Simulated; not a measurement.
**Na$_{3}$Hg: a faulty run and its cure**

Intended: Na$_{3}$Hg, PBE, plane waves and PAW. The input:

```yaml
crystal:
  lattice:
    - [2.6879189201, 1.5518707121, 4.4008642451]
    - [-2.6879189201, 1.5518707121, 4.4008642451]
    - [0.0, -3.1037414242, 4.4008642451]
  atoms:
    - { symbol: Na, position: [0.5, 0.5, 0.5] }
    - { symbol: Na, position: [0.25036558, 0.25036558, 0.25036558] }
    - { symbol: Na, position: [0.74963442, 0.74963442, 0.74963442] }
    - { symbol: Hg, position: [0.0, 0.0, 0.0] }
basis:
  ecutwfc: 420
kpoints:
  mp_grid: { grid: [9, 9, 9] }
hamiltonian:
  xc: pbe
scf:
  occupations: { method: gaussian, width: 0.1 }
  max_iter: 3
output:
  forces: true
  stress: true
  eigenvalues: true
```

The program printed (HF is the Harris–Foulkes energy, dr2 the density residual in eV):

```text
Pseudopotential: Na, paw, valence charge 9, recommended cutoff 420 eV (normal)
Pseudopotential: Hg, paw, valence charge 20, recommended cutoff 420 eV (normal)
Crystal: 4 atoms, lattice volume = 110.144 Å³
Basis set: ecut = 420 eV, 2109 PW (Γ), exchange–correlation on 72×72×72 points (8 copies of the dense FFT grid, shifted against one another)
Bands: 29, of which v1, the nominal top of the filled ones, is band 24 counted from 1 (23 counted from 0)
Symmetry: 12 space group operations
Space group: R-3m (ITA 166), of the structure as read, at distance tolerance 4.8e-5 Å
k-points: 85 of 729
Initial density: superposition of atomic densities, corrected by the library's trained network
SCF iter   1: HF=-18273.278532 eV  Δρ=9.35e-4  dr2=1.73e-3
SCF iter   2: HF=-18273.278304 eV  Δρ=5.42e-4  dr2=6.96e-4
SCF iter   3: HF=-18273.278217 eV  Δρ=1.32e-4  dr2=3.63e-5
Error: did not converge after 3 iterations: dr2 = 3.63e-5 (threshold 1.00e-7), under the density mixer `msr1`, which `scf.mixing.algorithm: auto` chose by the deck's other keys (type `scf.mixing.algorithm: msr1` to keep it); raise `scf.max_iter`, which need not help a stalled SCF …
```

**Question.** Why did this happen?

**Answer.** The fault is too few SCF iterations allowed. The limit came before the density residual met its threshold. The cure is a higher or no limit.

Fix:

```diff
 scf:
-  max_iter: 3
```

With the mended input the run converges and gives a pressure of 0.76 GPa, a largest force of 0.006 eV/Å, no gap.

Run times: of two timed runs behind this (inputs of 4 atoms; 1 unconverged or failed), the shorter lasted 5 s of wall time and the longer 7.2 s, on 2 threads (processor not recorded). The program was a development build.
